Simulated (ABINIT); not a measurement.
Crystal: CsAu.

```
Au Cs
1.0
     4.25800    0.00000    0.00000
     0.00000    4.25800    0.00000
     0.00000    0.00000    4.25800
Au Cs
1 1
Direct
  0.00000 0.00000 0.00000
  0.50000 0.50000 0.50000
```

* Program: ABINIT 10.8.3 (patched build)
* Task: single point
* Functional: PBEsol
* Potentials or basis: PseudoDojo NC SR PBEsol v0.4.1 standard
* Cutoff: 1034 eV
* k mesh: 6 × 6 × 6
* Occupations: fermi-dirac, width 0.05 eV
* Spin: no spin polarisation

On this cell: pressure -0.9 GPa; largest force zero by symmetry; band gap on the k mesh 0.90 eV, indirect (least direct gap 1.54 eV).

The same run follows on a disturbed copy (atoms moved at random, drawn with an rms of 0.05 Å):

```
CELL_PARAMETERS angstrom
4.25800 0.00000 0.00000
0.00000 4.25800 0.00000
0.00000 0.00000 4.25800
ATOMIC_POSITIONS crystal
Au 0.99058 0.99502 0.00343
Cs 0.50169 0.50580 0.48972
```

Question: What changes?

Answer: The energy moves by +1.4 meV/atom; pressure -0.9 GPa; largest force 0.064 eV/Å; band gap on the k mesh 0.92 eV, indirect (least direct gap 1.55 eV).

Forces on the atoms (eV/Å):
```
Au   0.035  0.034 -0.043
Cs  -0.035 -0.034  0.043
```

Caveats: spin-orbit coupling is left out, which moves the levels of the heavy elements.

A k mesh can miss the band edges.

Time and hardware: of two timed runs behind this (PBEsol single point; inputs of 2 atoms), the shorter took 62 s of wall time and the longer 4.3 min, on 4 MPI ranks of AMD EPYC 7571. Launch command: `mpirun --bind-to none -np 4 abinit run.abi > log 2>&1`. The hosts were shared with other jobs, which can slow a run.
